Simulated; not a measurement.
# Gradients around a point defect in SiC with Sb replacing C

Defect: Sb replacing C, cell charge -1, 48 atoms; a supercell of SiC (wurtzite type, P6_3mc) built from an entry of the Crystallography Open Database (COD), with the ions relaxed around the defect (PBE).

```
Si Sb C
1.0
     6.15200    0.00000    0.00000
    -4.61400    7.99168    0.00000
     0.00000    0.00000   10.09600
Si Sb C
24 1 23
Direct
  0.16729 0.22316 0.96521
  0.16879 0.22445 0.50217
  0.16776 0.55724 0.00412
  0.16406 0.55707 0.50501
  0.16735 0.88973 0.99977
  0.16709 0.88759 0.50525
  0.66725 0.22321 0.00078
  0.66863 0.22437 0.50731
  0.66843 0.55783 0.00305
  0.67355 0.55947 0.50354
  0.66608 0.88843 0.00049
  0.66378 0.88617 0.50490
  0.37636 0.07686 0.27211
  0.33684 0.11027 0.74644
  0.36281 0.48559 0.26384
  0.33756 0.44986 0.74790
  0.33382 0.78411 0.25331
  0.33261 0.77734 0.75352
  0.73593 0.07320 0.27237
  0.82822 0.10962 0.74657
  0.83294 0.44320 0.25108
  0.83522 0.44691 0.75471
  0.84111 0.78241 0.24998
  0.83382 0.77775 0.75306
  0.15521 0.20858 0.19539
  0.16826 0.22434 0.69072
  0.16517 0.56283 0.19114
  0.16457 0.55670 0.69058
  0.15987 0.88069 0.18285
  0.16521 0.88669 0.69040
  0.67307 0.23073 0.18252
  0.67065 0.22725 0.69109
  0.67851 0.56347 0.19071
  0.67131 0.55756 0.68943
  0.65582 0.87361 0.18429
  0.66419 0.88561 0.69022
  0.33634 0.11019 0.45240
  0.33802 0.10903 0.93012
  0.33985 0.45266 0.44791
  0.33920 0.45209 0.93318
  0.33123 0.77626 0.44145
  0.33316 0.77795 0.93890
  0.82936 0.10955 0.45251
  0.82496 0.10838 0.93052
  0.83296 0.44425 0.43982
  0.83511 0.44696 0.94042
  0.83669 0.78040 0.43918
  0.83398 0.77841 0.93778
```

Atom numbers follow the list; atoms alike are taken as one site, whose name carries the number of the first.

The defect sits at fractional position (0.1552, 0.2086, 0.1954).

Level of theory: DFT, PBE, plane waves and PAW, scalar-relativistic, 420 eV cutoff, Γ-centred 4×3×2 k-points, Fermi–Dirac smearing 0.01 eV, cell charge -1.

Conventions: |V_zz| ≥ |V_yy| ≥ |V_xx|, η = (V_xx − V_yy)/V_zz, C_Q = eQV_zz/h.

Moments used: Q(121Sb) = -543.0 mb. A dash for C_Q marks nuclei without such a moment.

The last gradient column comes from a run on the pure host: its own cell of 4 atoms at the same lattice, PBE, 12×12×7 k-points, ions relaxed with PBE. Small differences can come from the two k-meshes. Its pressure is 3 GPa.

Q: What gradients do the nuclei at and around the defect feel?

A: The run is not spin-polarised.

```csv
site,atoms alike,distance (Å),V_zz (10²¹ V/m²),η,C_Q (MHz),V_zz (η) in the pure host
Sb,1,0.00,-13.80,0.91,181,C 0.20 (0.00)
Si15,1,2.32,-1.16,0.48,–,0.34 (0.00)
Si1,1,2.33,1.89,0.07,–,0.34 (0.00)
Si13,1,2.36,-3.63,0.33,–,0.34 (0.00)
Si19,1,2.37,-4.05,0.32,–,0.34 (0.00)
C29,1,3.04,-0.92,0.79,–,0.20 (0.00)
C28,1,5.93,-0.060,0.31,–,0.20 (0.00)
Si18,1,6.42,-0.40,0.31,–,0.34 (0.00)
```

The nearest sites are listed, then the nearest (where missing) and the farthest of each element: 8 of 48 sites, with |V_zz| up to 1.54 on the others.

Against the pure host, among the host's own atoms, the gradient tensor moves most on Si19 at 2.37 Å, by 3.93 along its most changed direction (V_zz from 0.34 to -4.05, now along another axis); on Si18, the farthest listed (6.42 Å), it moves by 0.73. On Si15, Si13, Si19, C29 and C28 the largest value lies along another axis than in the host, so the two V_zz can't be compared directly. On Si18 the defect's part outweighs the host's, and V_zz turns sign along the same axis.

The impurity has 4 Si at 2.32–2.37 Å.

The defect repeats with the cell of 48 atoms, so it feels its images. C28 and Si18 lie about as near to a second image as to the first, so V_zz and η there (zeros too) aren't those beside a lone defect. The shape of the repeated cell lowers the symmetry of the defect's site from 3m to 1, so η and the spread among like neighbours partly reflect the cell. A uniform background compensates the cell's charge. Without spin–orbit coupling (the program notes it for Sb) the gradients can shift by some per cent, and by up to a factor of two as the program warns. With these PAW files V_zz is typically within 2 to 3 % of all-electron values, but misses above 10 % occur on Sb. With a gap of 0.3 eV on this mesh, small gradients can still move by 0.1 × 10²¹ V/m² or more as the k-mesh gets denser. The cell keeps the host's lattice, and with the defect in it the PBE pressure is 12 GPa (in a charged cell this depends on the convention for the mean potential). Where η is near 1 the sign of V_zz means little.

Of two timed runs behind this (inputs of 4 to 48 atoms), the shorter took 25 s of wall time and the longer 19 min, on one thread of Arm Neoverse N1 or Arm Neoverse V1. Launch command: `dft run input.yaml --threads 1 --pin off --max-ram 3072MiB --backend cpu --events-out ev --progress --plain --runs-dir out`. The machines were shared with other jobs. The program was a development build.
